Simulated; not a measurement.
Method: DFT PBEsol, scalar-relativistic, plane waves, PAW.

Cutoff 420 eV; k points 8×8×4 on the computed 6-atom cell (Γ-centred); Gaussian smearing, width 0.01 eV; no spin polarisation.

Structure with the computed forces (eV/Å) in the last three columns:

```xyz
6
Lattice="4.2003 0.0000 0.0000 0.0000 4.8538 0.0000 0.0000 0.0000 9.9512" Properties=species:S:1:pos:R:3:forces:R:3 pbc="T T T" pressure_GPa=13.56
In    0.0000    0.0000    1.1791    0.0000    0.0000    5.6450
In    2.1002    2.4269    8.7721    0.0000    0.0000   -5.6450
Cl    0.0000    2.4269    6.6386    0.0000    0.0000    1.5390
Cl    2.1002    0.0000    3.3127    0.0000    0.0000   -1.5390
Te    2.1002    0.0000    9.5081    0.0000    0.0000   -2.4970
Te    0.0000    2.4269    0.4432    0.0000    0.0000    2.4970
```

Stress tensor (GPa, compression positive):

```
 9.67  0.00  0.00
 0.00 26.91  0.00
 0.00  0.00  4.09
```

 The cell holds layers, and where no dispersion correction was added their binding is poorly described. The smearing is narrow for a metal on this mesh.

The PBEsol single point behind this (6 atoms in its input) took 77 s of wall time on one thread (processor not recorded). The program was a development build.
